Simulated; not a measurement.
# ScAg: how the free axis answers a strain

ScAg, Pm-3m, a = 3.437 Å. The structure is a COD entry; whether it is the stable form wasn't checked. The program: PBE, PAW, 420 eV, Γ-centred 12×12×12 mesh on 2 atoms, Gaussian smearing 0.10 eV; no spin polarisation. Series: biaxial strain in the a-b plane, c and atoms relaxed; x is the strain in per cent. y is the change of c in per cent of 3.437 Å.

| x (%) | y (%) |
| --- | --- |
| -4.5 | 7.11 |
| -3.0 | ? |
| -1.5 | 1.78 |
| 0.0 | 0.00 |
| 1.5 | -1.61 |
| 3.0 | -3.36 |
| 4.5 | -5.27 |

**Question.** Fit y = c1 x + c2 x² to the other rows, say what c1 measures, and predict the missing y.

**Answer.** Least squares on the rows shown. y = −1.336 x + 0.04772 x². With no stress along c, c1 = −2C12/C11 = -1.336. With a term in x³ added, the coefficient of x becomes -1.124, 16 % less, which shows how far this figure hangs on the form. At x = -3.0 the fit asked for gives 4.44 %. The run gave 4.40 %, so the fit is 0.04 % too high, within the rms miss on the fitted rows (0.25 %).

Wall times with 2 atoms in the input, where recorded: PBE single point, 2.9 s; PBE cell relaxation (6 runs), 26 to 40 s each. They ran on one thread (processor not recorded). This isn't a like-for-like benchmark. The program was a development build.
